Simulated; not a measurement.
Superlattices of relaxed bulk AlN (F-43m, not its usual structure, 10.67 Å³/atom, gap on the mesh 3.31 eV) and GaN in the same structure; m/n counts planes of the exchanged element, first for AlN. Cell and atoms are relaxed, and the formation energy counts from both relaxed end members.

The calculation used an electronic-structure code, DFT PBE, scalar-relativistic, plane waves, PAW.

Cutoff 420 eV, Gaussian smearing of 0.02 eV, energies at zero smearing, symmetry of each start kept, no spin polarisation.

```csv
start,atoms,k mesh,formation energy (meV/atom),volume (Å³/atom),gap on the mesh (eV)
2/4 along [111],12,12×12×2,6.6,11.39,2.02
1/2 along [001],6,10×10×10,2.5,11.38,2.24
3/3 along [110],12,8×6×4,4.5,11.20,2.38
1/5 along [110],12,8×6×4,1.7,11.57,1.84
```

Run times: 9 timed runs behind this took 1.9 to 40 s of wall time each (median 17 s), on 1 to 4 threads of Arm Neoverse V1 or Intel Xeon 6975P-C (Granite Rapids), where recorded. Some hosts were shared with other jobs. The program was a development build.
